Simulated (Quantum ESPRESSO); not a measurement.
A calculation with Quantum ESPRESSO 7.5 of CSO (native input, structure typed inline):

Contents of pw.in:

```
&CONTROL
  calculation = 'scf'
  prefix = 'pwscf'
  outdir = './tmp'
  pseudo_dir = './pseudo'
  tprnfor = .true.
  tstress = .true.
  disk_io = 'nowf'
/
&SYSTEM
  ibrav = 0
  nat = 3
  ntyp = 3
  ecutwfc = 55
  ecutrho = 440
  nbnd = 14
  occupations = 'smearing'
  smearing = 'fd'
  degauss = 0.00367493
/
&ELECTRONS
  conv_thr = 6d-10
  electron_maxstep = 120
  mixing_beta = 0.5
/
ATOMIC_SPECIES
S     32.0600 s_pbe_v1.4.uspp.F.UPF
O     15.9990 O.pbe-n-kjpaw_psl.0.1.UPF
C     12.0110 C.pbe-n-kjpaw_psl.1.0.0.UPF
CELL_PARAMETERS angstrom
   3.2939890256    1.9017854506    2.0235195782
  -3.2939890256    1.9017854506    2.0235195782
   0.0000000000   -3.8035709013    2.0235195782
ATOMIC_POSITIONS crystal
S      0.5410040000    0.5410040000    0.5410040000
O      0.9914930000    0.9914930000    0.9914930000
C      0.7977030000    0.7977030000    0.7977030000
K_POINTS automatic
7 7 7 0 0 0
```

Potentials or basis: SSSP 1.3 efficiency PBE.

Run with:

```console
$ OMP_NUM_THREADS=1 pw.x -in pw.in > pw.out
```

The cell comes from a database or a generator and needn't be the stable form of this composition.

Task: Write the same calculation in another form: ASE script, Cartesian positions.

Result: As run:

run.py

```python
import numpy as np
from ase.calculators.espresso import Espresso, EspressoProfile
from ase.io import read

atoms = read('CSO.xyz')

input_data = {
    'control': {'calculation': 'scf', 'prefix': 'pwscf', 'outdir': './tmp', 'tprnfor': True, 'tstress': True, 'disk_io': 'nowf'},
    'system': {'ecutwfc': 55.0, 'ecutrho': 440.0, 'nbnd': 14, 'occupations': 'smearing', 'smearing': 'fd', 'degauss': 0.00367493},
    'electrons': {'conv_thr': 6e-10, 'electron_maxstep': 120, 'mixing_beta': 0.5},
}
pseudopotentials = {'S': 's_pbe_v1.4.uspp.F.UPF', 'C': 'C.pbe-n-kjpaw_psl.1.0.0.UPF', 'O': 'O.pbe-n-kjpaw_psl.0.1.UPF'}
profile = EspressoProfile(command='pw.x', pseudo_dir='pseudo')
dft = Espresso(profile=profile, input_data=input_data, pseudopotentials=pseudopotentials, kpts=(7, 7, 7), koffset=(0, 0, 0))
atoms.calc = dft

print(f'energy {atoms.get_potential_energy():.8f} eV')
print('forces (eV/A)')
print(np.round(atoms.get_forces(), 6))
print('stress (eV/A^3, Voigt)')
print(np.round(atoms.get_stress(), 8))
print(f'Fermi level {dft.get_fermi_level():.4f} eV')
```

CSO.xyz

```xyz
3
Lattice="3.2939890256 1.9017854506 2.0235195782 -3.2939890256 1.9017854506 2.0235195782 0.0000000000 -3.8035709013 2.0235195782" Properties=species:S:1:pos:R:3 pbc="T T T"
S      0.0000000000     -0.0000000001      3.2841965577
O      0.0000000000     -0.0000000001      6.0189164914
C      0.0000000000     -0.0000000001      4.8425029143
```

Potentials or basis: SSSP 1.3 efficiency PBE.

Launch:

```bash
$ OMP_NUM_THREADS=1 python run.py
```

Both were run:

|  | native input, structure typed inline | ASE script, Cartesian positions |
| --- | --- | --- |
| Pressure | 0.1 GPa | 0.1 GPa |
| Largest force | 0.710 eV/Å | 0.710 eV/Å |
| Band gap on the k mesh | 4.92 eV, indirect (least direct gap 5.05 eV) | 4.92 eV, indirect (least direct gap 5.05 eV) |

Keys that steer only the numerical path or the files written may differ.

Caveat: an odd mesh through Γ misses points on the zone boundary, where band edges often lie.

Of two timed runs behind this (PBE single point; inputs of 3 atoms), the shorter needed 32 s of wall time and the longer 64 s, on one thread of Intel Xeon Platinum 8259CL (Skylake/Cascade Lake) or Intel Xeon Platinum 8488C (Sapphire Rapids). The hosts were shared with other jobs, which can slow a run.
